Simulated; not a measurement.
# ScTe under changes of volume

One of the cells (24.776 Å³/atom); the others are scaled copies at fixed shape and fractional positions:

```
Te Sc
1.0
     4.12200    0.00000    0.00000
    -2.06100    3.56976    0.00000
     0.00000    0.00000    6.73500
Te Sc
2 2
Direct
  0.66667 0.33333 0.75000
  0.33333 0.66667 0.25000
  0.00000 0.00000 0.50000
  0.00000 0.00000 0.00000
```

| Quantity | Value |
| --- | --- |
| Program | unnamed code |
| Functional | PBE |
| Potentials or basis | all-electron LAPW, scalar-relativistic |
| Cutoff | 213 eV (chosen from the basis error) |
| Basis error allowed | 0.001 eV/atom |
| k mesh | 8 × 8 × 4 |
| Occupations | fermi-dirac, width 0.05 eV |
| Spin | no spin polarisation |

```csv
volume (Å³/atom),energy over the lowest point (meV/atom),pressure (GPa)
23.289,59.39,8.3
23.785,36.97,6.3
24.280,20.36,4.5
24.776,?,?
25.271,2.37,1.5
25.767,0.00,0.2
26.262,1.49,-1.0
```

Question: What does the run at 24.776 Å³/atom give?

Answer: Energy over the lowest point 9.00 meV/atom; pressure 2.9 GPa.

Worked out: A Birch-Murnaghan fit of order 3 (a polynomial in V^(-2/3)) to the other rows has its minimum at 25.81 Å³/atom with B0 = V·E''(V) = 64 GPa and B' = 4.3 at fixed shape and positions, which overstates the stiffness. It gives 9.00 meV/atom at 24.776 Å³/atom, against the run's 9.00, and -dE/dV = 2.9 GPa, against 2.9.

Energies are extrapolated to zero smearing.

Cost: 7 timed runs behind this (PBE single point; inputs of 4 atoms) took 18 to 23 s of wall time each (median 22 s), on 2 threads of Intel Xeon at 2.5 GHz (Skylake/Cascade Lake). Launch command: `dft run input.yaml --threads 2 --pin off --max-ram 6144MiB --backend cpu --events-out ev --progress --plain --runs-dir out`. The hosts were shared, so the times are rough. The program was a development build.
